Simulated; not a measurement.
A plane-wave DFT run (scalar-relativistic PAW potentials unless the input names others): input and command.

```yaml
crystal:
  lattice:
    - [1.9903458287, -1.9901873432, 0.0]
    - [1.9903458287, 1.9901873432, 0.0]
    - [0.0, 0.0, 7.0190761959]
  atoms:
    - { symbol: Zn, position: [0.5, 0.5, 0.7638549177] }
    - { symbol: Zn, position: [0.0, 0.0, 0.5] }
    - { symbol: Zn, position: [0.5, 0.5, 0.2361450823] }
    - { symbol: Cu, position: [0.0, 0.0, 0.0] }
basis:
  ecutwfc: 420
kpoints:
  mp_grid: { grid: [16, 16, 8] }
hamiltonian:
  xc: b3-lyp
scf:
  occupations: { method: gaussian, width: 0.1 }
  max_iter: 75
output:
  forces: true
  eigenvalues: true
  stress: true
```

```bash
dft run input.yaml --threads 1 --pin off --max-ram 2560MiB --backend cpu --events-out ev --progress --plain --runs-dir out
```

Q: What will the program do with this input?

A: The program refuses it, because of an unknown functional (hamiltonian.xc: "pbe" → "b3-lyp"; the functional meant is spelt b3lyp). With the sound run's settings it is accepted.

Abridged log:
```
Error: YAML parse error: error: line 16 column 7: hamiltonian.xc: unknown variant `b3-lyp`, expected one of `lda`, `lda-pw`, `pw92`, `pbe`, `pbesol`, `rpbe`, `revpbe`, `blyp`, `pbe0`, `revpbe0`, `b3lyp`, `b3lyp5`, `hse06`, `wpbeh`, `hiss`, `lc_wpbe`, `cam_b3lyp`, `hf`, `r2scan`, `r2scanh`, `r2scan0`, `r2scan50`
  --> <input>:16:7
   |
14 |   mp_grid: { grid: [16, 16, 8] }
15 | hamiltonian:
16 |   xc: b3-lyp
   |       ^ hamiltonian.xc: unknown variant `b3-lyp`, expected one of `lda`, `lda-pw`, `pw92`, `pbe`, `pbesol`, `rpbe`, `revpbe`, `blyp`, `pbe0`, `revpbe0`, `b3lyp`, `b3lyp5`, `hse06`, `wpbeh`, `hiss`, `lc_wpbe`, `cam_b3lyp`, `hf`, `r2scan`, `r2scanh`, `r2scan0`, `r2scan50`
17 | scf:
18 |   occupations: { method: gaussian, width: 0.1 }
   |
```